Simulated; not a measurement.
The system is Cu3Sn.

```
Sn Cu
1.0
     0.00000    3.08303    3.08303
     3.08303    0.00000    3.08303
     3.08303    3.08303    0.00000
Sn Cu
1 3
Direct
  0.00000 0.00000 0.00000
  0.25000 0.25000 0.25000
  0.75000 0.75000 0.75000
  0.50000 0.50000 0.50000
```

The cell comes from a database or a generator and needn't be the stable form of this composition.

Base run:

| Property | Result |
| --- | --- |
| Program | unnamed code |
| Functional | r2SCAN |
| Potentials or basis | all-electron LAPW, scalar-relativistic |
| Cutoff | 256 eV (chosen from the basis error) |
| Basis error allowed | 0.002 eV/atom |
| k mesh | 8 × 8 × 8 |
| Occupations | fermi-dirac, width 0.05 eV |
| Spin | no spin polarisation |

Its results: pressure -4.5 GPa.

Q: The run is repeated on the same cell with these changes: functional from r2SCAN to PBEsol. What comes out?

A: Pressure -6.1 GPa.

Wall-clock times with 4 atoms in the input: PBEsol band structure, 23 s; r2SCAN band structure, 26 s. They ran on 2 threads of Arm Neoverse V1. The times give a sense of scale, and aren't a controlled comparison. The hosts were shared, so the times are rough. The program was a development build.
